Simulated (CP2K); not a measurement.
PtRh:

```
Pt Rh
1.0
     4.74765    0.00000    0.00000
     3.95669    2.62390    0.00000
     3.95669    1.19273    2.33714
Pt Rh
1 1
Direct
  0.00000 0.00000 0.00000
  0.50000 0.50000 0.50000
```

The cell comes from a database or a generator and needn't be the stable form of this composition.

Base run:

| Item | Value |
| --- | --- |
| Program | CP2K 2026.2 |
| Functional | PBE |
| Potentials or basis | POTENTIAL_UZH Pt GTH-PBE-q18, Rh GTH-PBE-q17; TZV2P-MOLOPT-PBE-GTH basis |
| Density cutoff | 7483 eV |
| k mesh | 11 × 11 × 11 |
| Occupations | fermi-dirac, width 0.05 eV |
| Spin | no spin polarisation |

Its results: band gap on the k mesh none (metal or under the smearing width); pressure 6.4 GPa.

After a change of settings the same cell gave: band gap on the k mesh none (metal or under the smearing width); pressure 11.2 GPa. Which change was it?
A. potentials or basis from POTENTIAL_UZH Pt GTH-PBE-q18, Rh GTH-PBE-q17; TZV2P-MOLOPT-PBE-GTH basis to POTENTIAL_UZH Pt GTH-PBE-q18, Rh GTH-PBE-q17; ccGRB-D basis; basis sets from Pt TZV2P-MOLOPT-PBE-GTH-q18, Rh TZV2P-MOLOPT-PBE-GTH-q17 to Pt ccGRB-D-q18, Rh ccGRB-D-q17
B. potentials or basis from POTENTIAL_UZH Pt GTH-PBE-q18, Rh GTH-PBE-q17; TZV2P-MOLOPT-PBE-GTH basis to POTENTIAL_UZH Pt GTH-PBE-q18, Rh GTH-PBE-q17; TZVP-MOLOPT-PBE-GTH basis; basis sets from Pt TZV2P-MOLOPT-PBE-GTH-q18, Rh TZV2P-MOLOPT-PBE-GTH-q17 to Pt TZVP-MOLOPT-PBE-GTH-q18, Rh TZVP-MOLOPT-PBE-GTH-q17
C. potentials or basis from POTENTIAL_UZH Pt GTH-PBE-q18, Rh GTH-PBE-q17; TZV2P-MOLOPT-PBE-GTH basis to POTENTIAL_UZH Pt GTH-PBE-q18, Rh GTH-PBE-q17; DZVP-MOLOPT-PBE-GTH basis; basis sets from Pt TZV2P-MOLOPT-PBE-GTH-q18, Rh TZV2P-MOLOPT-PBE-GTH-q17 to Pt DZVP-MOLOPT-PBE-GTH-q18, Rh DZVP-MOLOPT-PBE-GTH-q17

A.

Caveats: the basis of atomic orbitals isn't converged, which shifts pressures, moduli and gaps.

Timing: 4 timed runs behind this (inputs of 2 atoms) took 2.3 to 6.2 min of wall time each, on one thread of Arm Neoverse V1. Launch command: `OMP_NUM_THREADS=1 cp2k.psmp -i ptrh_charges.inp -o ptrh_charges.out`. The hosts were shared, so the times are rough.
